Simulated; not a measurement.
BaTeMo2O9, one structure, two calculations

Cell: a measured structure from the Crystallography Open Database (COD), ions relaxed with PBE at fixed cell.

Space group P2_1 (No. 4); a = 5.5346, b = 7.4562, c = 8.8342 Å, β = 90.90°.

| site | Wyckoff | site symmetry | x | y | z |
| --- | --- | --- | --- | --- | --- |
| Ba | 2a | 1 | 0.2732 | 0.7468 | 0.0666 |
| Te | 2a | 1 | 0.6236 | 0.5102 | 0.4205 |
| Mo5 | 2a | 1 | 0.2219 | 0.2726 | 0.2280 |
| Mo7 | 2a | 1 | 0.7856 | 0.9513 | 0.3244 |
| O9 | 2a | 1 | 0.2905 | 0.4307 | 0.4422 |
| O11 | 2a | 1 | 0.5379 | 0.7307 | 0.3285 |
| O13 | 2a | 1 | 0.5541 | 0.5916 | 0.6306 |
| O15 | 2a | 1 | 0.5069 | 0.3921 | 0.1937 |
| O17 | 2a | 1 | 0.0157 | 0.4351 | 0.1656 |
| O19 | 2a | 1 | 0.2185 | 0.1187 | 0.0787 |
| O21 | 2a | 1 | 0.9661 | 0.1568 | 0.3573 |
| O23 | 2a | 1 | 0.0177 | 0.7948 | 0.3300 |
| O25 | 2a | 1 | 0.7090 | 0.9689 | 0.1311 |

One atom of each set is listed.

First run. Method: Kohn–Sham DFT, PBE, plane waves and PAW, scalar-relativistic, 420 eV cutoff, Γ-centred 4×3×3 k-points, Fermi–Dirac smearing 0.02 eV.

```tsv
site	V_zz (10²¹ V/m²)	η
Ba	8.40	0.36
Te	-44.1	0.30
Mo5	6.02	0.44
Mo7	6.63	0.96
O9	8.55	0.95
O11	11.21	0.50
O13	-7.41	0.87
O15	-3.16	0.55
O17	2.16	0.92
O19	2.90	0.23
O21	4.72	0.31
O23	3.21	0.84
O25	2.62	0.71
```

Second run. The same atoms and settings, except that the gradients are read without the response of the frozen cores to their surroundings (frozen_core: stored), which the first run includes.

Task: What does the second run give?

Result: 

```tsv
site	V_zz	η	change of V_zz
Ba	8.26	0.35	-0.14
Te	-42.1	0.29	+1.91
Mo5	5.95	0.46	-0.07
Mo7	6.39	0.93	-0.24
O9	8.77	0.96	+0.22
O11	11.51	0.50	+0.30
O13	-7.61	0.87	-0.20
O15	-3.26	0.53	-0.10
O17	2.18	0.90	+0.02
O19	2.93	0.21	+0.03
O21	4.87	0.31	+0.15
O23	3.26	0.82	+0.05
O25	2.67	0.71	+0.05
```

The largest change of V_zz is on Te, from -44.1 to -42.1. In per cent, |V_zz| changes by -2 on Ba, -4 on Te, -4 to -1 on Mo, +1 to +3 on O (all sites that start above 0.5).

Without spin–orbit coupling the gradients at and beside Te can be off by some per cent, at some sites by more.

Run times: of two timed runs behind this (inputs of 26 atoms), the shorter needed 2.1 min of wall time and the longer 8 min, on one thread of Arm Neoverse V2. Launch command: `dft run input.yaml --threads 1 --pin off --max-ram 3072MiB --backend cpu --events-out ev --progress --plain --runs-dir out`. The hosts were shared, and the program was a development build.
